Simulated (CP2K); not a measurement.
# MnS under changes of volume

One of the cells (17.667 Å³/atom); the others are scaled copies at fixed shape and fractional positions:

```
Mn S
1.0
     3.68332    0.00000    0.00000
     1.84166    3.18985    0.00000
     1.84166    1.06328    3.00742
Mn S
1 1
Direct
  0.00000 0.00000 0.00000
  0.50000 0.50000 0.50000
```

- Program: CP2K 2026.2
- Functional: LDA
- Potentials or basis: GTH_POTENTIALS Mn GTH-PADE-q15, S GTH-PADE-q6; DZVP-MOLOPT-SR-GTH, DZVP-MOLOPT-PBE-GTH basis
- Density cutoff: 6803 eV
- k mesh: 9 × 9 × 9
- Occupations: fermi-dirac, width 0.0259 eV
- Spin: collinear spin, ferromagnetic start
- Starting moments: [4.0, 0.0] μB

```tsv
volume (Å³/atom)	energy over the lowest point (meV/atom)	pressure (GPa)	moment (μB per cell)
16.607	0.00	-6.4	4.63
16.961	15.24	-7.5	4.68
17.314	?	?	?
17.667	52.29	-9.2	4.78
18.021	73.63	-10.2	4.80
18.374	96.68	-10.8	4.85
18.727	121.24	-11.6	4.87
```

What does the run at 17.314 Å³/atom give?

Energy over the lowest point 32.68 meV/atom; pressure -8.5 GPa; moment 4.72 μB per cell.

Worked out: A Birch-Murnaghan fit of order 3 (a polynomial in V^(-2/3)) to the other rows has no minimum within the range. It gives 32.74 meV/atom at 17.314 Å³/atom, against the run's 32.68, and -dE/dV = -8.4 GPa, against -8.5. A parabola through the other rows of the moment, of slope 0.128 μB per Å³/atom there, gives 4.73 μB, against the run's 4.72.

Energies are extrapolated to zero smearing.

Caveats: the basis of atomic orbitals isn't converged, which shifts pressures, moduli and gaps; a cell with one magnetic atom can't hold antiferromagnetic order, which such compounds often take.

Time and hardware: 7 timed runs behind this (LDA single point; inputs of 2 atoms) took 30 to 35 s of wall time each (median 31 s), on 2 threads of Arm Neoverse V2. Launch command: `OMP_NUM_THREADS=2 cp2k.psmp -i mns_eos.inp -o mns_eos.out`. The hosts were shared, so the times are rough.
